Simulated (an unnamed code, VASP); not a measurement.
PtS2: VASP beside the unnamed code

```
CELL_PARAMETERS angstrom
3.54320 0.00000 0.00000
-1.77160 3.06850 0.00000
0.00000 0.00000 5.03880
ATOMIC_POSITIONS crystal
Pt 0.00000 0.00000 0.00000
S 0.66667 0.33333 0.77300
S 0.33333 0.66667 0.22700
```

Alike in both runs: task relaxation of cell and atoms; functional PBE; k mesh 9 × 9 × 5; occupations fermi-dirac, width 0.05 eV; no spin polarisation.

|  | VASP | unnamed code |
| --- | --- | --- |
| version | VASP 6.6.1 | unnamed code |
| potentials or method | VASP PAW PBE potentials, release 64 (Pt_sv_GW, S_GW) | unnamed-code PAW |
| plane-wave cutoff (eV) | 680 | 420 |
| valence electrons in the cell | 30 | 30 |

```tsv
	VASP	unnamed code	unnamed code less VASP
gap on the k mesh at the Fermi level, each at its own relaxed structure (eV)	1.26	1.57	+0.307
relaxed volume (Å³/atom)	21.25	23.99	+2.736
relaxed cell length with the largest relative difference (Å)	5.738	6.496	+0.7581
energy change over the relaxation (meV/atom)	-61	-67	-6.2
```

One of these differences is far larger than is usual between the two programs; its cause wasn't traced.

Caveats: the volume moved by over 15 %; spin-orbit coupling is left out, which moves the levels of the heavy elements; this functional lacks dispersion, which binds the layers, so the pressure and a relaxed spacing across them are unreliable, and here the layers came unbound; an odd mesh through Γ misses points on the zone boundary, where band edges often lie (VASP); the volume moved by +16 % from the deposited cell, more than functionals usually miss (VASP); odd divisions of the mesh miss points on the zone boundary, where band edges often lie, so the gap on the mesh can be too wide (unnamed code); the plane-wave basis is chosen anew once the cell has moved, so the energies of steps on either side of that aren't comparable (unnamed code). Zero-point motion and thermal expansion aren't in these numbers. PBE usually gives volumes a little too large and moduli too small.

Time and hardware:

- unnamed code: 37 s of wall time on 2 threads of an Arm Neoverse V1, started by `dft run input.yaml --threads 2 --pin off --max-ram 5632MiB --backend cpu --events-out ev --progress --plain --runs-dir out`.

Each run was timed once on a shared host, so it is rough. The unnamed code's time covers its whole relaxation, of 18 steps. The unnamed code was a development build. These times show the scale of the cost.
